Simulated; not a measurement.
**Will it converge? V₂O₃**

V₂O₃ is taken in the coordinates of a database entry, unrelaxed (space group R-3c), 10 atoms in the cell. Forces or pressure are large there, so the entry is far from the computed equilibrium and may be faulty or of a sample under other conditions, or the chosen U doesn't suit it. Source: COD entry 1532124, which need not be the ambient phase.

```
O V
1.0
     2.47120    1.42675    4.67203
    -2.47120    1.42675    4.67203
     0.00000   -2.85350    4.67203
O V
6 4
Direct
  0.06980 0.43020 0.75000
  0.75000 0.06980 0.43020
  0.43020 0.75000 0.06980
  0.93020 0.56980 0.25000
  0.25000 0.93020 0.56980
  0.56980 0.25000 0.93020
  0.84670 0.84670 0.84670
  0.65330 0.65330 0.65330
  0.15330 0.15330 0.15330
  0.34670 0.34670 0.34670
```

Numbers behind element symbols give the atom's place in this list.

All numbers below come from a development build ahead of 0.2.0, DFT, PBE+U, PAW, plane waves, scalar-relativistic.

```
Hubbard term (Dudarev form) : U − J = 4 eV on V d, on Löwdin-orthonormalised all-electron atomic orbitals
Plane-wave cutoff           : 420 eV
k-point mesh                : 4×4×4 (Γ-centred)
Occupations                 : Gaussian smearing, 0.1 eV
Valence electrons           : 88
Spin                        : collinear, starting moments V7 2.00, V8 2.00, V9 2.00, V10 2.00 μB
```

Site moments are integrals over atomic spheres and don't add up to the total.

The starting density is a sum of atomic densities. β is the mixing step of the charge; the magnetisation has a step of its own, which the program sets unless it is named.

A static U favours moments and orbital order; the result depends on U and need not be the measured state. Only one magnetic start was run, with no search, so the state need not be the lowest.

Default run: converged in 21 iterations, ferromagnetic, site moments V7 1.54, V8 1.54, V9 1.54, V10 1.54 μB, total 8.00 μB per cell, a gap of 0.25 eV on the k-mesh. The search for lower states is off, and runs that name a mixer don't switch to direct minimisation.

(1) What happens with 1 band beyond the filled ones (limit 60 iterations)?

(2) Change to Broyden, β 0.7, preconditioner Kerker scaled by the density of states (limit 60 iterations). Does it converge, and to what?

(3) What happens with cutoff in an unknown unit?

(4) Outcome with Anderson, β 0.02, history 8, no preconditioner (limit 60 iterations)?

(5) Rank these settings by the iterations they needed, fewest first.
A. Broyden, β 0.7, preconditioner Kerker scaled by the density of states
B. default SCF settings
C. Anderson, β 0.02, history 8, no preconditioner
D. Broyden, β 0.5, history 16, no preconditioner

Answers

(1) Input refused. inconsistent input (scf.n_extra_bands): n_bands = 45 cannot host the net starting moment |Σ_I m_I| = 8.0000 μB: with N_el = 88 the majority spin channel must hold (N_el + |M|)/2 = 48.0000 electrons at no more than one per band — at least 48 bands (45 bands cap the reachable moment at 2·n_bands − N_el = 2.0000 μB) [...]

(2) Converged in 16 iterations: the same free energy.

(3) Input refused. YAML parse error: error: line 24 column 12: unknown unit factor `ev/atom` [...]

(4) Converged in 50 iterations: the same free energy.

(5) A (16), D (19), B (21), C (50).
